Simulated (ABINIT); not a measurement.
The system is Sn2Ir.

```xyz
3
Lattice="0.0000 3.1690 3.1690 3.1690 0.0000 3.1690 3.1690 3.1690 0.0000" Properties=species:S:1:pos:R:3 pbc="T T T"
Ir    0.0000    0.0000    0.0000
Sn    4.7535    4.7535    4.7535
Sn    1.5845    1.5845    1.5845
```

Base run:

| Item | Value |
| --- | --- |
| Program | ABINIT 10.8.3 (patched build) |
| Functional | BLYP |
| Potentials or basis | JTH PAW PBE v2.0 |
| Cutoff | 707 eV |
| k mesh | 7 × 7 × 7 |
| Occupations | fermi-dirac, width 0.05 eV |
| Spin | no spin polarisation |

Its results: band gap on the k mesh none (metal or under the smearing width); pressure 12.4 GPa.

Question: The run is repeated on the same cell with these changes: functional from BLYP to SCAN. What comes out?

Answer: Band gap on the k mesh none (metal or under the smearing width); pressure -1.9 GPa.

Caveats: the PAW data sets were made with another functional, which shifts forces and pressure a little; spin-orbit coupling is left out, which moves the levels of the heavy elements.

Wall time of the runs with 3 atoms in the input: BLYP band structure, 4.2 min; SCAN band structure, 12 min. They ran on one thread of Arm Neoverse V2. Launch command: `abinit run.abi > log 2>&1`. Each time covers all that its run computed. The hosts were shared with other jobs.
